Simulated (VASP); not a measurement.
## CuO: single point with PBE+U

The system is CuO.

```
Cu O
1.0
     2.34200   -1.71150    0.00000
     2.34200    1.71150    0.00000
    -0.85006    0.00000    5.05807
Cu O
2 2
Direct
  0.00000 0.50000 0.00000
  0.50000 0.00000 0.50000
  0.58160 0.41840 0.25000
  0.41840 0.58160 0.75000
```

```json
{
 "Program": "VASP 6.6.1",
 "Task": "single point",
 "Functional": "PBE",
 "Potentials or basis": "VASP PAW PBE potentials, release 64 (Cu, O)",
 "Cutoff": "520 eV",
 "k mesh": "8 × 8 × 5",
 "Occupations": "gaussian, width 0.02 eV",
 "Spin": "no spin polarisation",
 "Hubbard terms": "Cu d U = 2.0 eV"
}
```

```
Pressure               : 4.9 GPa
Largest force          : 0.201 eV/Å
Band gap on the k mesh : none (metal or under the smearing width)
```

Forces on the atoms (eV/Å):
```
Cu   0.000  0.000  0.000
Cu   0.000  0.000  0.000
O    0.000  0.201  0.000
O    0.000 -0.201  0.000
```

Stress tensor (GPa, compression positive):
```
 4.89  0.00 -0.94
 0.00  5.82  0.00
-0.94  0.00  3.92
```

Levels at points of the mesh, in eV from the Fermi level:
| k point | band 13 | band 14 | band 15 | band 16 | band 17 | band 18 | band 19 | band 20 | band 21 | band 22 |
| --- | --- | --- | --- | --- | --- | --- | --- | --- | --- | --- |
| (0.00, 0.00, 0.00) | -2.63 | -2.56 | -2.52 | -2.00 | 0.22 | 0.96 | 1.81 | 6.26 | 8.30 | 13.62 |
| (0.50, 0.00, 0.00) | -2.45 | -1.92 | -1.71 | -1.67 | 0.04 | 0.29 | 5.10 | 6.54 | 7.11 | 11.29 |
| (0.50, 0.50, 0.00) | -2.57 | -2.51 | -1.79 | -1.53 | -0.80 | 1.10 | 3.59 | 7.30 | 8.77 | 10.21 |

Eigenvalues of the final occupation matrices:
```tsv
site	spin	trace	eigenvalues
site 1 d	1	4.61	0.78 0.94 0.96 0.96 0.97
site 1 d	2	4.61	0.78 0.94 0.96 0.96 0.97
site 2 d	1	4.61	0.78 0.94 0.96 0.96 0.97
site 2 d	2	4.61	0.78 0.94 0.96 0.96 0.97
```

Wall time 57 s on 1 thread of Intel(R) Xeon(R) Platinum 8375C CPU @ 2.90GHz (Ice Lake) (shared host), peak memory 0.21 GiB.

Caveat: the run has no spin polarisation; U without spin polarisation on a metal has little footing.
